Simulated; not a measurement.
A relaxation computed with an electronic-structure code, from input to last step.

```yaml
crystal:
  lattice:
    - [3.4634620764, 0.0, 0.0]
    - [-1.7317310382, 2.9994461432, 0.0]
    - [0.0, 0.0, 13.5716575404]
  atoms:
    - { symbol: Sb, position: [0.3333333333, 0.6666666667, 0.1172435443] }
    - { symbol: Sb, position: [0.6666666667, 0.3333333333, 0.617525437] }
    - { symbol: Sb, position: [0.6666666667, 0.3333333333, 0.8827564557] }
    - { symbol: Sb, position: [0.3333333333, 0.6666666667, 0.382474563] }
    - { symbol: Ru, position: [0.3333333333, 0.6666666667, 0.7501434882] }
    - { symbol: Ru, position: [0.6666666667, 0.3333333333, 0.2498565118] }
basis:
  ecutwfc: 420
kpoints:
  mp_grid: { grid: [12, 12, 4] }
hamiltonian:
  xc: pbe
  dispersion: d3bj
scf:
  occupations: { method: gaussian, width: 0.1 }
output:
  forces: true
  stress: true
  eigenvalues: true
relax:
  adjacent_minimum: "off"
  f_tol: 0.01
  max_steps: 60
  cell: { stress_tol: 0.1 }
```

```bash
dft run input.yaml --threads 1 --pin off --max-ram 2560MiB --backend cpu --events-out ev --progress --plain --runs-dir out
```

Computed with DFT PBE+D3(BJ), scalar-relativistic, plane waves, PAW.

Of 7 frames 7 are shown, positions in Å and forces in eV/Å; the SCF threshold varies from step to step. Steps run on the plane waves of an earlier cell, with a Pulay correction in the pressure. The basis is chosen afresh for the last frame, the zero of the energies, and at times for earlier ones too; energy and pressure step there, also at an unchanged geometry.

```xyz
6
Lattice="3.4635 0.0000 0.0000 -1.7317 2.9994 0.0000 0.0000 0.0000 13.5717" Properties=species:S:1:pos:R:3:forces:R:3 pbc="T T T" step=1 free_energy_over_end_meV_per_atom=32.26 pressure_GPa=-3.61
Sb    0.0000    1.9996    1.5912    0.0000    0.0000   -0.1281
Sb    1.7317    0.9998    8.3808    0.0000    0.0000   -0.1317
Sb    1.7317    0.9998   11.9805    0.0000    0.0000    0.1281
Sb    0.0000    1.9996    5.1908    0.0000    0.0000    0.1317
Ru    0.0000    1.9996   10.1807    0.0000    0.0000    0.0003
Ru    1.7317    0.9998    3.3910    0.0000    0.0000   -0.0003
6
Lattice="3.2947 0.0000 0.0000 -1.6473 2.8533 0.0000 0.0000 0.0000 12.9329" Properties=species:S:1:pos:R:3:forces:R:3 pbc="T T T" step=2 free_energy_over_end_meV_per_atom=14.23 pressure_GPa=4.35
Sb    0.0000    1.9022    1.3650    0.0000    0.0000    0.0683
Sb    1.6473    0.9511    7.8331    0.0000    0.0000    0.0647
Sb    1.6473    0.9511   11.5679    0.0000    0.0000   -0.0683
Sb    0.0000    1.9022    5.0999    0.0000    0.0000   -0.0647
Ru    0.0000    1.9022    9.7007    0.0000    0.0000   -0.0035
Ru    1.6473    0.9511    3.2322    0.0000    0.0000    0.0035
6
Lattice="3.3728 0.0000 0.0000 -1.6864 2.9209 0.0000 0.0000 0.0000 13.2956" Properties=species:S:1:pos:R:3:forces:R:3 pbc="T T T" step=3 free_energy_over_end_meV_per_atom=1.61 pressure_GPa=-0.58
Sb    0.0000    1.9473    1.4840    0.0000    0.0000   -0.1303
Sb    1.6864    0.9736    8.1310    0.0000    0.0000   -0.1276
Sb    1.6864    0.9736   11.8116    0.0000    0.0000    0.1303
Sb    0.0000    1.9473    5.1647    0.0000    0.0000    0.1276
Ru    0.0000    1.9473    9.9714    0.0000    0.0000   -0.0011
Ru    1.6864    0.9736    3.3242    0.0000    0.0000    0.0011
6
Lattice="3.3580 0.0000 0.0000 -1.6790 2.9082 0.0000 0.0000 0.0000 13.2082" Properties=species:S:1:pos:R:3:forces:R:3 pbc="T T T" step=4 free_energy_over_end_meV_per_atom=-0.42 pressure_GPa=0.09
Sb    0.0000    1.9388    1.4546    0.0000    0.0000   -0.0901
Sb    1.6790    0.9694    8.0581    0.0000    0.0000   -0.0874
Sb    1.6790    0.9694   11.7535    0.0000    0.0000    0.0901
Sb    0.0000    1.9388    5.1501    0.0000    0.0000    0.0874
Ru    0.0000    1.9388    9.9059    0.0000    0.0000   -0.0011
Ru    1.6790    0.9694    3.3023    0.0000    0.0000    0.0011
6
Lattice="3.3463 0.0000 0.0000 -1.6732 2.8980 0.0000 0.0000 0.0000 13.2660" Properties=species:S:1:pos:R:3:forces:R:3 pbc="T T T" step=5 free_energy_over_end_meV_per_atom=-0.46 pressure_GPa=-0.51
Sb    0.0000    1.9320    1.4477    0.0000    0.0000    0.0766
Sb    1.6732    0.9660    8.0804    0.0000    0.0000    0.0769
Sb    1.6732    0.9660   11.8183    0.0000    0.0000   -0.0766
Sb    0.0000    1.9320    5.1856    0.0000    0.0000   -0.0769
Ru    0.0000    1.9320    9.9493    0.0000    0.0000    0.0006
Ru    1.6732    0.9660    3.3167    0.0000    0.0000   -0.0006
6
Lattice="3.3499 0.0000 0.0000 -1.6750 2.9011 0.0000 0.0000 0.0000 13.2042" Properties=species:S:1:pos:R:3:forces:R:3 pbc="T T T" step=6 free_energy_over_end_meV_per_atom=-0.79 pressure_GPa=0.02
Sb    0.0000    1.9341    1.4419    0.0000    0.0000    0.0011
Sb    1.6750    0.9670    8.0460    0.0000    0.0000   -0.0036
Sb    1.6750    0.9670   11.7623    0.0000    0.0000   -0.0011
Sb    0.0000    1.9341    5.1581    0.0000    0.0000    0.0036
Ru    0.0000    1.9341    9.9042    0.0000    0.0000   -0.0006
Ru    1.6750    0.9670    3.3000    0.0000    0.0000    0.0006
6
Lattice="3.3499 0.0000 0.0000 -1.6750 2.9011 0.0000 0.0000 0.0000 13.2042" Properties=species:S:1:pos:R:3:forces:R:3 pbc="T T T" step=7 free_energy_over_end_meV_per_atom=0.00 pressure_GPa=0.04
Sb    0.0000    1.9341    1.4419    0.0000    0.0000    0.0002
Sb    1.6750    0.9670    8.0460    0.0000    0.0000   -0.0045
Sb    1.6750    0.9670   11.7623    0.0000    0.0000   -0.0002
Sb    0.0000    1.9341    5.1581    0.0000    0.0000    0.0045
Ru    0.0000    1.9341    9.9042    0.0000    0.0000   -0.0006
Ru    1.6750    0.9670    3.3000    0.0000    0.0000    0.0006
```

It took 120 s on 1 thread of Intel(R) Xeon(R) 6975P-C (Granite Rapids) (shared host), peak memory 0.69 GiB.